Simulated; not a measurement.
# TeWS: further runs on a relaxed guess

The task, for TeWS: see whether it has a gap, which orbitals make up the states near it and how charge is shared, tighten the relaxation, compute its phonons and get the carriers' masses.

Program: an electronic-structure code. Level of theory: DFT PBE, scalar-relativistic, plane waves, PAW. These are calculated values, not measurements.

**1. The starting structure**

It takes space group P3m1 (No. 156, trigonal). Conventional cell: a = 3.357 Å, b = 3.357 Å, c = 24.157 Å, α = 90.00°, β = 90.00°, γ = 120.00°. Te (site symmetry 3m) is surrounded by 3 W at 2.71 Å. W (site symmetry 3m) is surrounded by 6 S at 2.46 Å. Around W (site symmetry 3m) lie 6 Te at 2.71 Å. Around S (site symmetry 3m) lie 3 W at 2.46 Å.

Coordinates:

```cif
data_structure
_symmetry_space_group_name_H-M 'P3m1'
_symmetry_Int_Tables_number 156
_cell_length_a 3.3566
_cell_length_b 3.3566
_cell_length_c 24.1570
_cell_angle_alpha 90.000
_cell_angle_beta 90.000
_cell_angle_gamma 120.000
_cell_volume 235.70
loop_
_atom_site_label
_atom_site_type_symbol
_atom_site_symmetry_multiplicity
_atom_site_Wyckoff_symbol
_atom_site_fract_x
_atom_site_fract_y
_atom_site_fract_z
_atom_site_occupancy
Te1 Te 1 b 0.33333 0.66667 0.53626 1
Te2 Te 1 b 0.33333 0.66667 0.37898 1
W1 W 1 b 0.33333 0.66667 0.14424 1
W2 W 1 c 0.66667 0.33333 0.45764 1
S1 S 1 c 0.66667 0.33333 0.08151 1
S2 S 1 c 0.66667 0.33333 0.20698 1
```

At a tolerance of 0.02 Å it has space group P3m1 (No. 156); it has 39.28 Å³/atom, an uncorrected energy of -0.36 eV/atom over the elements.

**2. Electronic structure at the relaxed geometry**

The input, input.yaml:

```yaml
crystal:
  lattice:
    - [3.3565794751, 2.9e-09, 0.0]
    - [-1.6782897401, 2.9068830938, 0.0]
    - [0.0, 0.0, 24.1569595967]
  atoms:
    - { symbol: Te, position: [0.3333333333, 0.6666666667, 0.5362587759] }
    - { symbol: Te, position: [0.3333333333, 0.6666666667, 0.3789784666] }
    - { symbol: W, position: [0.3333333333, 0.6666666667, 0.1442407981] }
    - { symbol: W, position: [0.6666666667, 0.3333333333, 0.4576364337] }
    - { symbol: S, position: [0.6666666667, 0.3333333333, 0.0815085811] }
    - { symbol: S, position: [0.6666666667, 0.3333333333, 0.2069819646] }
basis:
  ecutwfc: 420
kpoints:
  mp_grid: { grid: [12, 12, 2] }
  band_path:
    path:
      - [[0.0, 0.0, 0.0], [0.5, 0.0, 0.0], [0.33333333, 0.33333333, 0.0], [0.0, 0.0, 0.0], [0.0, 0.0, 0.5], [0.5, 0.0, 0.5], [0.33333333, 0.33333333, 0.5], [0.0, 0.0, 0.5]]
      - [[0.5, 0.0, 0.5], [0.5, 0.0, 0.0]]
      - [[0.33333333, 0.33333333, 0.5], [0.33333333, 0.33333333, 0.0]]
    npoints: 14
hamiltonian:
  xc: pbe
scf:
  occupations: { method: gaussian, width: 0.1 }
  n_extra_bands: 15
output:
  forces: true
  stress: true
  eigenvalues: true
  populations: true
  dos: { projected: true, de: 0.02, nscf_kmesh: { grid: [15, 15, 3] } }
  bader: true
  write_density: true
  write_potential: true
  elf: true
  volumetric_format: npy
```

Run with:

```bash
$ dft run input.yaml --threads 1 --pin off --max-ram 2560MiB --backend cpu --events-out ev --progress --plain --runs-dir out
```

Output:

```text
Warning: RAYON_NUM_THREADS=1 ignored (pool sized by the plan → 1); use --threads N
scf.n_extra_bands = 15 over 36 filled bands (N_el = 72.0): the run solves 51 bands
Engine: dft, aarch64-unknown-linux-gnu
Pseudopotentials: kind: paw
Pseudopotential: Te, paw, valence charge 16, recommended cutoff 420 eV (normal), Te.paw
Pseudopotential: W, paw, valence charge 14, recommended cutoff 420 eV (normal), W.paw
Pseudopotential: S, paw, valence charge 6, recommended cutoff 420 eV (normal), S.paw
Functional definition: PBE
  parameter kappa = 0.804
  parameter beta = 0.06672455060314922
  exchange = pbe_x(kappa = kappa, mu = beta*pi^2/3)
  correlation = pbe_c(beta = beta)
Crystal: 6 atoms, lattice volume = 235.704 Å³
Basis set: ecut = 420 eV, 4641 PW (Γ), exchange–correlation on 48×48×324 points (8 copies of the dense FFT grid, shifted against one another)
Bands: 51, of which v1, the nominal top of the filled ones, is band 36 counted from 1 (35 counted from 0)
Symmetry: 6 space group operations
Space group: P3m1 (ITA 156), of the structure as read, at distance tolerance 6.2e-5 Å
k-points: 38 of 288 (time reversal used)
Non-local potential: Te, projectors of the file, l = 0: 2, l = 1: 2, l = 2: 2, l = 3: 2
Non-local potential: W, projectors of the file, l = 0: 3, l = 1: 2, l = 2: 2, l = 3: 1
Non-local potential: S, projectors of the file, l = 0: 2, l = 1: 2, l = 2: 2
PAW form: soft (Blöchl's): semilocal exchange-correlation on the pseudo side does not see the compensation charge
PAW one-centre angular grid: Te, 590 points (default); XC on 64 Gauss nodes
PAW one-centre angular grid: W, 590 points (default); XC on 64 Gauss nodes
PAW one-centre angular grid: S, 110 points (default); XC on 64 Gauss nodes
Initial density: superposition of atomic densities (neutral atoms: chi_scale 0, normalization atom), corrected by the library's trained network
Initial wavefunctions: pseudopotential atomic-orbital guess
Functional: x = pbe(κ = 0.804, μ = 0.2195149727645171), c = pbe(β = 0.06672455060314922)
SCF iter   1: F=—  HF=-36535.870699 eV  |F-HF|=—  |Δ(HF+E_count)|=         —  Δρ=4.09e-3  dr2=6.01e-2  ethr=1.77e-3  ⟨swp⟩=9.9  Hψ=10061  notcnv=0  defer=55
preconditioner: auto → Resta (q_TF=auto, 2.239 Å⁻¹)  ε∞=3.3  [insulator: Δε(μ)=0.288 eV  Ē_g=9.636 eV  σ=0.100 eV  W_gap=0.96  n_scr=46 (ndim 8)  ℏωp=14.5 eV  f_vac=0.436  D(μ)=0.06/eV (n_scr^D=0)  ε∞_Penn≈3.3  vacuum switching on, ρ_ref=6.7e-3 e/Å³]
SCF iter   2: F=—  HF=-36535.872998 eV  |F-HF|=—  |Δ(HF+E_count)|=   2.30e-3  Δρ=2.27e-3  dr2=1.53e-2  ethr=8.35e-5  ⟨swp⟩=2.4  Hψ=3047  notcnv=0  defer=190
preconditioner: auto → LDOS  [insulator: Δε(μ)=0.124 eV  Ē_g=9.640 eV  σ=0.100 eV  W_gap=0.59  n_scr=46 (ndim 8)  ℏωp=14.5 eV  f_vac=0.435  D(μ)=0.37/eV (n_scr^D=4)  ε∞_Penn≈3.3  β→1.0]
SCF iter   3: F=—  HF=-36535.886392 eV  |F-HF|=—  |Δ(HF+E_count)|=   1.34e-2  Δρ=2.33e-3  dr2=1.02e-1  ethr=2.12e-5  ⟨swp⟩=2.1  Hψ=2997  notcnv=0  defer=190  recentre
SCF iter   4: F=—  HF=-36535.876332 eV  |F-HF|=—  |Δ(HF+E_count)|=   1.01e-2  Δρ=8.06e-4  dr2=4.58e-3  ethr=2.12e-5  ⟨swp⟩=2.1  Hψ=2222  notcnv=0  defer=190
SCF iter   5: F=—  HF=-36535.876097 eV  |F-HF|=—  |Δ(HF+E_count)|=   2.35e-4  Δρ=3.13e-4  dr2=9.91e-4  ethr=6.36e-6  ⟨swp⟩=2.0  Hψ=2132  notcnv=0  defer=190
SCF iter   6: F=—  HF=-36535.876119 eV  |F-HF|=—  |Δ(HF+E_count)|=   2.16e-5  Δρ=2.03e-4  dr2=2.99e-4  ethr=1.38e-6  ⟨swp⟩=2.1  Hψ=2069  notcnv=0  defer=190
SCF iter   7: F=—  HF=-36535.876137 eV  |F-HF|=—  |Δ(HF+E_count)|=   1.83e-5  Δρ=7.93e-5  dr2=2.46e-5  ethr=4.15e-7  ⟨swp⟩=2.0  Hψ=2203  notcnv=0  defer=190
SCF iter   8: F=—  HF=-36535.876106 eV  |F-HF|=—  |Δ(HF+E_count)|=   3.10e-5  Δρ=2.96e-5  dr2=2.89e-6  ethr=3.41e-8  ⟨swp⟩=2.0  Hψ=2420  notcnv=0  defer=276
SCF iter   9: F=—  HF=-36535.876107 eV  |F-HF|=—  |Δ(HF+E_count)|=   1.27e-6  Δρ=1.22e-5  dr2=2.90e-7  ethr=4.01e-9  ⟨swp⟩=2.0  Hψ=2119  notcnv=0  defer=276
SCF iter  10: F=-36535.876108 eV  HF=-36535.876108 eV  |F-HF|=5.43e-8  |Δ(HF+E_count)|=   3.98e-7  Δρ=2.85e-6  dr2=1.34e-8  ethr=1.39e-10  ⟨swp⟩=22.6  Hψ=16991  notcnv=0
SCF 1 converged in 10 iterations: F = -36535.876108 eV  dr2 = 1.34e-8
NSCF: frozen V_eff on 129 k-points
NSCF: frozen V_eff on 73 k-points
WARN: The output density's exchange-correlation potential varies sharply where the density is thin. Do not read a vacuum level from v_tot or v_xc, or from such a field of the output density. On a cell that repeats whose density bears no net charge and no dipole along the vacuum's axis use v_es (v_loc + v_h of the components); under efield.dipole_correction with no amplitude use v_es + v_field, which holds any external_charges[].barrier, or the levels of the report's work_function block, which leave it out; under a non-zero efield.amplitude the vacuum is tilted and has no level; on a cell that repeats and bears such a dipole with no correction it is tilted too, and efield.dipole_correction with no amplitude gives each side of its ramp a level where efield: is served; in a cell that repeats whose density bears a net charge (total_charge, or a fill off its count) it is curved and has none; of a slab under crystal.periodic whose density bears no net charge use v_es, which has a level on each side, short of where the two are joined; of another it falls or rises all the way out and has none; of a slab beside external_charges read slab_vacuum_level instead, which it has where they leave it neutral. The grid or the basis barely resolves most such structure, and the values can differ between equally converged runs; as a rule a tighter scf.convergence.dr2_threshold does not remove it. Where the density itself ripples (under the LDA too) a higher basis.ecutwfc lessens it. The files hold the spikes' plane waves up to the density's cutoff. Files: v_tot_of_output_density and the like, and their columns of v_z.tsv (output.write_potential); v_xc_of_output_density and the like, and their columns of v_comp_z.tsv (output.write_potential_components). Measured: with its Gaussian average of σ = 0.25 Å subtracted twice, the exchange-correlation potential is over 0.1 eV at 110 of the grid points where the equally averaged density (valence and model cores) is under 1e-3 e/Å³, and 0.329 eV at the most among them, at an averaged density of 5.2e-8 e/Å³. The input density's (outcome.potential() and, of a run that writes arrays, v_tot and v_xc) is over 0.1 eV, so measured, at 44 points of its own thin density, 0.115 eV at the most. See output.write_potential in the manual, Limitations
SCF converged after 10 iterations
Free energy (F): -36535.876108 eV
Harris-Foulkes:  -36535.876108 eV  (|F-HF|=5.43e-8)
Internal energy: -36535.873834 eV  (E = F + TS)
E sigma→0 (E₀):  -36535.874971 eV
Entropy (-TS):   -0.002274 eV (-0.379 meV/atom)
Fermi energy:    4.817498 eV
--- Per-component energies (eV) ---
  E_band       = -1352.862426
  E_kinetic    = 1476.243431
  E_local      = -44878.591508  (includes V_loc(G=0)·N_el)
  E_nonlocal   = -561.072794
  E_hartree    = 22246.636719
  E_xc         = -976.779175
  E_vxc        = -861.010994  (∫ρ·V_xc dr)
  E_paw        = -27651.387255  (= ΣΔE_a)
  E_vpaw       = -1021.709501  (= ΣTr[D̂ρ^β])
  E_aug_tail   = -0.000486  (compensation charges beyond the density's cutoff)
  E_ewald      = 13809.077235
  E_smearing   = -0.002274  (= −TS)
  E_closure    = -0.000000  (closes the sum)
  Σ components = -36535.876108   (vs F -36535.876108, Δ=0.00e0)
--- Forces (eV/Å), atoms counted from 1 ---
  atom   1  Te     0.00000000    -0.00000000     0.00194683
  atom   2  Te     0.00000000    -0.00000000    -0.00396897
  atom   3  W      0.00000000    -0.00000000     0.00081302
  atom   4  W     -0.00000000     0.00000000     0.00222353
  atom   5  S      0.00000000    -0.00000000     0.00588887
  atom   6  S      0.00000000     0.00000000    -0.00688945
  max |Σ_I F_I| component: 1.38e-5 eV/Å
--- Stress (GPa, compression-positive) ---
        0.002463       0.000000       0.000000
        0.000000       0.002463      -0.000000
        0.000000      -0.000000      -0.005165
  P = ⅓ Tr σ = -0.0001 GPa (-0.001 kbar)
--- Band table (eV; the first three rows and the last of 38) ---
  k-point 0: bands = ["-70.4642", "-68.9833", "-34.6303", "-34.6303", "-34.6292", "-33.3540", "-33.1675", "-33.1675", "-32.0023", "-32.0023", "-31.9875", "-31.9875", "-31.9303", "-31.9303", "-31.9296", "-31.9184", "-31.9110", "-31.9110", "-10.6223", "-8.9494", "-8.8839", "-7.8676", "-2.1027", "-1.4155", "0.5452", "0.5452", "1.7308", "1.7308", "1.8206", "2.3087", "3.3302", "3.3302", "3.5613", "4.1967", "4.3034", "4.3034", "6.2027", "6.2027", "6.5106", "6.5106", "8.0297", "8.4549", "8.4549", "8.6195", "8.6605", "8.6605", "9.2103", "10.0417", "10.6125", "11.5387", "11.6481"]
  k-point 1: bands = ["-70.4642", "-68.9833", "-34.6303", "-34.6303", "-34.6292", "-33.3540", "-33.1675", "-33.1675", "-32.0023", "-32.0023", "-31.9875", "-31.9875", "-31.9303", "-31.9303", "-31.9297", "-31.9184", "-31.9110", "-31.9110", "-10.6223", "-8.9494", "-8.8839", "-7.8676", "-2.1027", "-1.4155", "0.5452", "0.5452", "1.7308", "1.7308", "1.8206", "2.3087", "3.3302", "3.3302", "3.5613", "4.1967", "4.3034", "4.3034", "6.2027", "6.2027", "6.5106", "6.5106", "8.0314", "8.4549", "8.4549", "8.6109", "8.6605", "8.6605", "9.2199", "10.0743", "10.5411", "11.5044", "11.7407"]
  k-point 2: bands = ["-70.4637", "-68.9828", "-34.6431", "-34.6333", "-34.6269", "-33.3552", "-33.1788", "-33.1707", "-32.0012", "-31.9999", "-31.9881", "-31.9856", "-31.9305", "-31.9293", "-31.9282", "-31.9170", "-31.9117", "-31.9103", "-10.5308", "-8.9192", "-8.7644", "-7.7804", "-1.9933", "-1.2741", "0.2987", "0.6362", "1.3232", "1.5875", "1.8776", "2.4575", "3.0366", "3.4366", "3.6014", "4.0573", "4.1359", "4.2074", "6.1239", "6.3616", "6.3917", "6.4192", "7.8692", "7.9822", "8.4039", "8.4750", "8.5423", "8.8231", "9.3616", "10.2411", "10.7491", "11.8573", "12.0439"]
  k-point 37: bands = ["-70.4557", "-68.9749", "-34.7729", "-34.7504", "-34.5916", "-33.3742", "-33.2954", "-33.2839", "-31.9837", "-31.9828", "-31.9743", "-31.9666", "-31.9403", "-31.9391", "-31.9023", "-31.9015", "-31.8910", "-31.8862", "-8.7772", "-8.3616", "-5.6337", "-5.6143", "-1.5809", "-1.3396", "-0.6481", "-0.4871", "-0.4318", "-0.1252", "0.2819", "0.7554", "1.0184", "1.5632", "1.7533", "2.4904", "3.5739", "4.6872", "4.8298", "6.3212", "6.5000", "7.2846", "7.2977", "7.8547", "8.3260", "8.6893", "9.6742", "10.0164", "10.4197", "10.4339", "11.6582", "12.7395", "13.1770"]
--- Löwdin populations: 6 sites ---
  site symbol       q [e]
     0     Te     15.9018
     1     Te     15.8941
     2      W     13.4535
     3      W     13.9359
     4      S      6.1587
     5      S      6.1682
  spilling = 0.006776 (of n_electrons = 72.000000)
--- Bader charges: 6 sites ---
  site symbol  charge [e]  shift [e]
     0     Te     -0.3021     0.0002
     1     Te     -0.2896     0.0002
     2      W      1.4224     0.0036
     3      W      0.6075     0.0004
     4      S     -0.7138     0.0018
     5      S     -0.7244     0.0018
  estimated error of the sums over rays = 4.1e-4 e
```

It took 4.2 min on 1 thread of Arm Neoverse V2, shared host; peak memory 1.1 GiB.

Per atom:

```csv
atom,Löwdin electrons,Bader charge (e),Bader volume (Å³)
Te1,15.90,-0.30,31.2
Te2,15.89,-0.29,31.9
W3,13.45,+1.42,14.2
W4,13.94,+0.61,16.3
S5,6.16,-0.71,25.1
S6,6.17,-0.72,26.4
```

The Löwdin counts miss 0.49 of the 72 electrons, which the atomic orbitals do not span, so they are no charges.

bands.tsv at the labelled points (eV, zero at the valence-band top; the bands nearest the gap):

```
point  band 33  band 34  band 35  band 36  band 37  band 38  band 39  band 40
    Γ    -1.19    -0.55    -0.44    -0.44     1.46     1.46     1.76     1.76
    M    -2.24    -1.81    -1.18     0.00     1.12     1.47     1.95     2.38
    K    -2.99    -2.26    -1.17    -0.06     0.08     1.57     1.75     2.54
    Γ    -1.19    -0.55    -0.44    -0.44     1.46     1.46     1.76     1.76
    A    -1.19    -0.55    -0.44    -0.44     1.46     1.46     1.76     1.76
    L    -2.24    -1.81    -1.18     0.00     1.12     1.47     1.95     2.38
    H    -2.99    -2.26    -1.17    -0.06     0.08     1.57     1.75     2.54
    A    -1.19    -0.55    -0.44    -0.44     1.46     1.46     1.76     1.76
    L    -2.24    -1.81    -1.18     0.00     1.12     1.47     1.95     2.38
    M    -2.24    -1.81    -1.18     0.00     1.12     1.47     1.95     2.38
    H    -2.99    -2.26    -1.17    -0.06     0.08     1.57     1.75     2.54
    K    -2.99    -2.26    -1.17    -0.06     0.08     1.57     1.75     2.54
```

Highest filled and lowest empty level along the path:

```
distance (1/Å)  highest filled (eV)  lowest empty (eV)
          0.00                -0.44               1.46
          0.31                -0.82               1.36
          0.62                -0.43               1.17
          0.93                -0.03               1.11
          1.17                -0.11               1.10
          1.35                -0.33               0.85
          1.53                -0.21               0.40
          1.70                -0.06               0.08
          2.06                -0.42               1.08
          2.42                -0.59               1.08
          2.77                -0.51               1.37
          2.97                -0.44               1.46
          3.01                -0.44               1.46
          3.05                -0.44               1.46
          3.08                -0.44               1.46
          3.39                -0.82               1.36
          3.70                -0.43               1.17
          4.01                -0.03               1.11
          4.25                -0.11               1.10
          4.43                -0.33               0.85
          4.61                -0.21               0.40
          4.79                -0.06               0.08
          5.14                -0.42               1.08
          5.50                -0.59               1.08
          5.86                -0.51               1.37
          6.04                 0.00               1.12
          6.08                 0.00               1.12
          6.12                 0.00               1.12
          6.16                 0.00               1.12
          6.18                -0.06               0.08
          6.22                -0.06               0.08
          6.26                -0.06               0.08
          6.30                -0.06               0.08
```

States per cell in windows of 1 eV, from dos.tsv and pdos.tsv (zero at the valence-band top):

```csv
from,to,total,Te 5p,W 5d,S 3p
-7,-6,2.54,0.23,0.64,1.32
-6,-5,4.72,1.29,1.07,1.77
-5,-4,4.09,0.88,1.15,1.79
-4,-3,4.69,1.60,1.42,1.35
-3,-2,4.85,1.58,1.14,1.86
-2,-1,4.59,1.26,2.71,0.37
-1,0,2.45,1.00,1.28,0.04
0,1,0.53,0.02,0.42,0.05
1,2,6.23,0.61,3.82,1.29
2,3,5.20,1.02,2.93,0.67
3,4,3.86,1.08,1.43,0.60
4,5,2.72,0.45,0.38,0.12
5,6,2.96,0.16,0.10,0.15
```

A further 44 or so states lie below the table's range.

Density in a lattice plane of the grid's cell (edges 3.36 and 24.16 Å, at 0.333 of the third edge), which holds W and S.

Values in e/Å³, 12 rows by 6 columns:
```
0.00 0.00 0.00 0.00 0.00 0.00
0.00 0.00 0.00 0.00 0.00 0.00
0.00 0.00 0.00 0.00 0.00 0.00
0.00 0.00 0.00 0.00 0.00 0.00
0.10 0.14 0.10 0.05 0.03 0.05
0.34 0.33 0.34 0.45 0.65 0.44
0.34 0.32 0.34 0.48 0.75 0.48
0.11 0.15 0.11 0.05 0.03 0.05
0.07 0.03 0.07 0.27 0.45 0.27
0.35 0.38 0.36 0.48 0.58 0.48
0.37 0.14 0.38 1.05 0.17 1.07
0.00 0.00 0.00 0.01 0.01 0.01
```
Columns run along the first of these edges and rows up along the second, over one cell in 6 and 12 even steps from the bottom left corner. Atoms in the plane (fractional): W at (0.67, 0.46), S at (0.67, 0.08), S at (0.67, 0.21).

ELF in the same plane.

Ten even steps from '0' (0.00) to '9' (0.94):
```
000000
000000
000000
000000
000000
000000
000000
353000
555313
555222
242727
655424
666202
010000
404999
717707
132222
616848
505999
000464
```
Columns run along the first of these edges and rows up along the second, over one cell in 6 and 20 even steps from the bottom left corner. Atoms in the plane (fractional): W at (0.67, 0.46), S at (0.67, 0.08), S at (0.67, 0.21).

Both are smooth fields of the valence electrons: close to the nuclei they are not physical.

Maxima of ELF outside the ion cores: 0.95 beside S, off the lines to its neighbours, 1.0 Å from S; 0.88 on the S–W line, 0.8 Å from S; 0.86 beside Te, off the lines to its neighbours, 1.4 Å from Te.

(Continued in part 2 of 2.)
